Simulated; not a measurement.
**V2O3: a scan of SCF settings**

The cell (10 atoms) is V2O3 in the coordinates of a database entry, unrelaxed (space group R-3c). Forces or pressure are large there, so the entry is far from the computed equilibrium and may be faulty or of a sample under other conditions, or the chosen U doesn't suit it. Source: COD entry 1532124; the sample's temperature and pressure aren't taken into account, and it need not be the stable phase.

```xyz
10
Lattice="2.4712 1.4267 4.6720 -2.4712 1.4267 4.6720 0.0000 -2.8535 4.6720" Properties=species:S:1:pos:R:3 pbc="T T T"
O    -0.8906   -1.4267    5.8400
O     1.6809   -0.0579    5.8400
O    -0.7903    1.4847    5.8400
O     0.8906    1.4267    8.1761
O    -1.6809    0.0579    8.1761
O     0.7903   -1.4847    8.1761
V     0.0000    0.0000   11.8674
V     0.0000    0.0000    9.1567
V     0.0000    0.0000    2.1487
V     0.0000    0.0000    4.8594
```

Atoms are numbered from 1 in the order listed.

Method: DFT, PBE+U, PAW, plane waves, scalar-relativistic.

- Hubbard term (Dudarev form): U − J = 4 eV on V d, on Löwdin-orthonormalised all-electron atomic orbitals
- Plane-wave cutoff: 420 eV
- k-point mesh: 4×4×4 (Γ-centred)
- Occupations: Gaussian smearing, 0.1 eV
- Valence electrons: 88
- Spin: collinear, starting moments V7 2.00, V8 2.00, V9 2.00, V10 2.00 μB

The total moment includes the space between the atomic spheres.

The starting density is a sum of atomic densities. β is the mixing step of the charge; the magnetisation has a step of its own, which the program sets unless it is named.

A static U favours moments and orbital order; the result depends on U and need not be the measured state. Only one magnetic start was run, with no search, so the state need not be the lowest.

Launched as:
```sh
dft run input.yaml --threads 2 --pin off --max-ram 5120MiB --backend cpu --events-out ev --progress --plain --runs-dir out
```

Machine: 2 threads of Arm Neoverse V2 (shared host).

One run per row. The search for lower states is off throughout, and rows that name a mixer don't switch to direct minimisation unless they say so. “A, then B” is a new run with the settings A changed by B. Counts include iterations that the program adds to test a close or to solve more bands, and some failed runs stop two short of their limit.

```csv
settings,iteration limit,outcome,wall time (s),result against the default run
default SCF settings,default,converged in 21 iterations,10,reference
"Broyden, β 0.4, magnetisation mixing 2.0",60,converged in 19 iterations,9.2,the same free energy
1 band beyond the filled ones,60,input refused,0.06,inconsistent input (scf.n_extra_bands): n_bands = 45 cannot host the net starting moment ∣Σ_I m_I∣ = 8.0000 μB: [...]
"1 band beyond the filled ones, then 12 bands beyond the filled ones",60,converged in 21 iterations,9.5,the same free energy
"Broyden, β 0.7, preconditioner Kerker scaled by the density of states",60,converged in 16 iterations,8.4,the same free energy
"linear mixing, β 0.7, Kerker",60,not converged after 60 iterations,32,oscillates
"linear mixing, β 0.7, Kerker, then a switch to direct minimisation allowed after 20 iterations, with a limit of 60",60,converged in 34 iterations,38,the same free energy
"linear mixing, β 0.7, Kerker, then preconditioner removed",60,not converged after 60 iterations,150,cycles
"linear mixing, β 0.7, Kerker, then mixing history raised to 8",60,converged in 18 iterations,9.5,the same free energy
"linear mixing, β 0.7, Kerker, then iteration limit raised to 200",200,not converged after 200 iterations,110,wanders
"Anderson, β 0.02, history 8, no preconditioner",60,converged in 50 iterations,20,the same free energy
"Broyden, β 0.5, history 16, no preconditioner",60,converged in 19 iterations,9.6,the same free energy
cutoff in an unknown unit,default,input refused,0.02,YAML parse error: error: line 24 column 12: unknown unit factor `ev/atom` [...]
"Fermi–Dirac width 0.0005 eV, no switch to direct minimisation",60,converged in 23 iterations,12,"free energy unchanged, zero-width estimate unchanged, forces change by up to 0.001 eV/Å"
"linear mixing, β 0.1, no preconditioner",60,not converged after 60 iterations,16,slow
"linear mixing, β 0.1, no preconditioner, then mixing history raised to 8",60,converged in 26 iterations,12,the same free energy
"linear mixing, β 0.1, no preconditioner, then Kerker preconditioner added",60,not converged after 60 iterations,16,slow
"linear mixing, β 0.1, no preconditioner, then a switch to direct minimisation allowed after 20 iterations, with a limit of 60",60,converged in 41 iterations,29,the same free energy
"linear mixing, β 0.1, no preconditioner, then iteration limit raised to 200",200,converged in 137 iterations,39,the same free energy
```

With the default settings (MSR1 mixing, preconditioner Kerker) the run converges, ferromagnetic, site moments V7 1.54, V8 1.54, V9 1.54, V10 1.54 μB, total 8.00 μB per cell, a gap of 0.25 eV on the k-mesh. At the default threshold and band count the same state takes 16 iterations at best (“Broyden, β 0.7, preconditioner Kerker scaled by the density of states”) and 137 at worst (“linear mixing, β 0.1, no preconditioner, then iteration limit raised to 200”). 7 of 19 runs gave no result.
